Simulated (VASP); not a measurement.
A calculation with VASP 6.6.1 of RbCl (native input, structure from a POSCAR):

File INCAR:

```
ALGO = Normal
EDIFF = 1E-6
ENCUT = 550
GGA = PE
ISIF = 2
ISMEAR = 0
LASPH = T
LCHARG = T
LELF = T
LREAL = F
LVHAR = T
LWAVE = F
NBANDS = 15
NELM = 80
PREC = Accurate
SIGMA = 0.05
```

KPOINTS

```
k-points
0
Gamma
  7 7 7
```

File POSCAR:

```
RbCl
1.0
    3.9359705100      0.0000000000      0.0000000000
    0.0000000000      3.9359705100      0.0000000000
    0.0000000000      0.0000000000      3.9359705100
Rb Cl
1 1
Cartesian
    0.0000000000      0.0000000000      0.0000000000
    1.9679852550      1.9679852550      1.9679852550
```

Potentials or basis: VASP PAW PBE potentials, release 64 (Rb_sv_GW, Cl_GW).

The run is started by

```console
$ cat potpaw_PBE.64/Rb_sv_GW/POTCAR potpaw_PBE.64/Cl_GW/POTCAR > POTCAR
$ mpirun -np 1 vasp_std > vasp.out
```

Measurements of this composition are mostly on another form, of space group No. 225.

**Question.** Write the same calculation in another form: ASE script, structure typed inline.

**Answer.** As run:

run.py

```python
from ase import Atoms
from ase.calculators.vasp import Vasp
from ase.dft.bandgap import bandgap

atoms = Atoms(
    ['Rb', 'Cl'],
    cell=[[3.93597051, 0.0, 0.0], [0.0, 3.93597051, 0.0], [0.0, 0.0, 3.93597051]],
    scaled_positions=[[0.0, 0.0, 0.0], [0.5, 0.5, 0.5]],
    pbc=True,
)
calc = Vasp(
    directory='calc',
    xc='pbe',
    pp='PBE',
    setups='gw',
    prec='Accurate',
    encut=550,
    ediff=1e-06,
    ismear=0,
    sigma=0.05,
    lreal=False,
    lasph=True,
    nelm=100,
    algo='Fast',
    isif=2,
    lwave=False,
    lcharg=False,
    kpts=[7, 7, 7],
    gamma=True,
)
atoms.calc = calc

print('energy (eV):', atoms.get_potential_energy())
print('free energy (eV):', atoms.get_potential_energy(force_consistent=True))
print('forces (eV/A):')
print(atoms.get_forces())
print('stress (eV/A^3, Voigt):', atoms.get_stress())
print('Fermi level (eV):', calc.get_fermi_level())
gap, top, bottom = bandgap(calc)
print('band gap (eV):', gap, 'from (spin, k, band)', top, 'to', bottom)
```

Potentials or basis: VASP PAW PBE potentials, release 64 (Rb_sv_GW, Cl_GW).

Command:

```console
$ python run.py
```

Both were run:

|  | native input, structure from a POSCAR | ASE script, structure typed inline |
| --- | --- | --- |
| Pressure | 0.9 GPa | 0.9 GPa |
| Band gap on the k mesh | 4.99 eV, indirect (least direct gap 5.06 eV) | 4.99 eV, indirect (least direct gap 5.06 eV) |

Keys that steer only the numerical path or the files written may differ.

Caveat: an odd mesh through Γ misses points on the zone boundary, where band edges often lie.

Of two timed runs behind this (PBE single point; inputs of 2 atoms), the shorter took 23 s of wall time and the longer 24 s, on one MPI rank of Intel Xeon Platinum 8488C (Sapphire Rapids). The hosts were shared with other jobs, which can slow a run.
